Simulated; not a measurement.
# Regular-solution view of (Ta,Hf) in the structure of Ta

Level of theory: DFT PBEsol, scalar-relativistic, plane waves, PAW. Settings: 420 eV cutoff, 14×14×14 k-mesh, Gaussian smearing of 0.10 eV, no spin polarisation.

Reference structure (relaxed):

```
Ta
1.0
     3.27934    0.00000    0.00000
     0.00000    3.27934    0.00000
    -1.63967   -1.63967    4.92951
Ta
3
Direct
  0.00000 0.00000 0.00000
  0.33333 0.33333 0.66667
  0.66667 0.66667 0.33333
```

Hf takes some of the 3 Ta sites (atoms counted from 1 above); cell and atoms relax within the symmetry of each ordered start. Mixing energies are taken at zero smearing, per mixed site, over the two end members in this structure (Im-3m (229); 17.67 and 21.27 Å³/atom), which needn't be the usual structure of either.

Spin-orbit coupling is left out, which matters for the bands and energies of heavy elements.

The lowest cell of each fraction:

```
x(Hf) sites with Hf  ΔH (meV/site)
0.333              1           29.4
0.667            2 3           44.0
```

Task: Read these as a regular solution, ΔH = Ω x(1 − x). What Ω does each fraction give, and does one Ω describe them?

Result:
```
x(Hf) x(1 − x)  Ω (meV) ideal entropy (k_B/site)
0.333    0.2222      132                     0.637
0.667    0.2222      198                     0.637
```

A least-squares fit gives Ω = 165 meV. The values spread by 65 meV, so the parabola is a rough summary: ordered cells differ in their arrangement as well as their fraction, and the curve can be lopsided.

Task: What does that say about mixing at finite temperature?

Result: Ω > 0 means a miscibility gap at low temperature. With ideal entropy the free energy Ωx(1 − x) + k_BT[x ln x + (1 − x) ln(1 − x)] loses its double well at T_c = Ω/2k_B = 960 K. At 1000 K the spinodal, x(1 − x) = k_BT/2Ω, has no solution, so the solution is stable at all fractions. The end members differ by 6.4 % in mean lattice spacing, so strain energy is a likely large part of Ω. The estimate takes small ordered cells for a random alloy and leaves out vibrations, short-range order, melting and other structures, so it gives a scale, not a phase diagram.

Cost: 4 runs of about 7.2 core-minutes in all, on Intel Xeon Platinum 8375C (Ice Lake) (shared hosts).